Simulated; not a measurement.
YbP:

```
CELL_PARAMETERS angstrom
0.00000 2.77575 2.77575
2.77575 0.00000 2.77575
2.77575 2.77575 0.00000
ATOMIC_POSITIONS crystal
Yb 0.50000 0.50000 0.50000
P 0.00000 0.00000 0.00000
```

Base run:

```yaml
Program: an electronic-structure code
Functional: PBEsol
Potentials_or_basis: all-electron LAPW, scalar-relativistic
Cutoff: 241 eV
Density_cutoff: 964 eV
Basis_error_allowed: 0.001 eV/atom
k_mesh: 8 × 8 × 8
Occupations: fermi-dirac, width 0.05 eV
Spin: collinear spin, ferromagnetic start
Starting_moments: "[1.0, 0.0] μB"
```

Its results: pressure -1.3 GPa; net moment 0.00 μB per cell.

Task: The run is repeated on the same cell with these changes: hubbard terms from none to Yb f U = 4 eV. What comes out?

Result: Pressure 0.9 GPa; net moment 0.00 μB per cell.

Caveats: an open f shell can end in a state above the lowest; the magnetic state may not be the lowest (some runs); the program listed the state as in doubt (some runs); U is the effective U less J, on atomic orbitals that reach past the spheres (some runs).

Not every run made on this cell is shown here.

Run times: of two timed runs behind this (inputs of 2 atoms), the shorter took 38 s of wall time and the longer 2.3 min, on 2 threads of Arm Neoverse V2 or Intel Xeon Platinum 8488C (Sapphire Rapids). Of these: PBEsol band structure, 38 s. The hosts were shared, so the times are rough. The program was a development build.
